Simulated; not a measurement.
MgSi: what symmetry allows forces and stress to be

```xyz
2
Lattice="2.9946 -0.0026 -0.0279 -0.0026 2.9946 0.0279 -0.0394 0.0394 4.4712" Properties=species:S:1:pos:R:3 pbc="T T T"
Mg    0.1091    0.1091    0.0000
Si    1.3672    1.4066    2.2356
```

All numbers below come from an electronic-structure code, DFT PBE, scalar-relativistic, plane waves, PAW.

Cutoff 420 eV; k points 12×12×8 on the computed 2-atom cell (Γ-centred); Gaussian smearing, width 0.10 eV; no spin polarisation.

This distorted cell has space group C2, with 2 operations.

Problem. Without a calculation: in which directions can each atom feel a force?

Solution. A force must be left unchanged by every operation that keeps its atom in place, so it lies in the space that those operations leave fixed. Atoms that the group maps onto each other feel forces of one size.
```json
{"atom": "Mg1", "site symmetry": "2", "operations at the site": "2", "equivalent to atom": "1", "allowed force (Cartesian)": "along (0.71, 0.71, 0.00)"}
{"atom": "Si2", "site symmetry": "2", "operations at the site": "2", "equivalent to atom": "2", "allowed force (Cartesian)": "along (0.71, 0.71, 0.00)"}
```

That leaves 2 independent force components of 6, tied by 1 condition that the forces sum to zero, so 1 remains. A relaxation in this cell that keeps the symmetry moves the atoms in these directions alone.

Problem. And the stress tensor?

Solution. It must be invariant under the point group, which leaves 4 independent components: xx = yy. Further linear relations between components hold in this frame.

Problem. Do the computed values obey this?

Solution. Yes. Forces (eV/Å):
```
Mg1 -0.164 -0.164  0.000
Si2  0.164  0.164  0.000
```

Stress (GPa, compression positive, xx yy zz yz xz xy): -4.01 -4.01 -10.22 0.06 -0.06 0.60. The program imposes the same operations on density, forces and stress, so this confirms the analysis and is no independent test of the calculation.

Cost: the PBE single point behind this (2 atoms in its input) took 32 s (wall time) on one thread (processor not recorded). The command was `dft run input.yaml --threads 1 --pin off --max-ram 1331MiB --backend cpu --events-out ev --progress --plain --runs-dir out`. The program was a development build.
